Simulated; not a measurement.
**LiO under changes of volume**

One of the cells (7.608 Å³/atom); the others are scaled copies at fixed shape and fractional positions:

```
O Li
1.0
     2.67161    0.00000    0.00000
     0.00000    2.67161    0.00000
     0.00000    0.00000    2.13188
O Li
1 1
Cartesian
  1.3358 1.3358 1.0659
  0.0000 0.0000 0.0000
```

The cell comes from a database or a generator and needn't be the stable form of this composition.

- Program: an electronic-structure code
- Functional: PBE
- Potentials or basis: all-electron LAPW, scalar-relativistic
- Cutoff: 325 eV (chosen from the basis error)
- Basis error allowed: 0.0005 eV/atom
- k mesh: 10 × 10 × 12
- Occupations: fermi-dirac, width 0.05 eV
- Spin: no spin polarisation

```tsv
volume (Å³/atom)	energy over the lowest point (meV/atom)	pressure (GPa)
7.152	4.57	4.8
7.304	1.24	2.4
7.456	0.00	0.4
7.608	0.64	-1.5
7.760	2.98	-3.2
7.912	6.84	-4.7
8.065	?	?
```

Task: What does the run at 8.065 Å³/atom give?

Result: Energy over the lowest point 12.07 meV/atom; pressure -6.1 GPa.

Worked out: A Birch-Murnaghan fit of order 3 (a polynomial in V^(-2/3)) to the other rows has its minimum at 7.48 Å³/atom with B0 = V·E''(V) = 96 GPa and B' = 4.2 at fixed shape and positions, which overstates the stiffness. It gives 12.12 meV/atom at 8.065 Å³/atom, against the run's 12.07, and -dE/dV = -6.2 GPa, against -6.1.

Energies are extrapolated to zero smearing.

Caveats: an odd number of electrons without spin polarisation forces a metal; a magnetic or distorted state may lie lower.

The runs don't all hold the same shells in valence.

Time and hardware: 7 timed runs behind this (PBE single point; inputs of 2 atoms) took 4.8 s of wall time each, on one thread of AMD EPYC 9R45 (Zen 5). Launch command: `dft run input.yaml --threads 1 --pin off --max-ram 3072MiB --backend cpu --events-out ev --progress --plain --runs-dir out`. The hosts were shared, and the program was a development build.
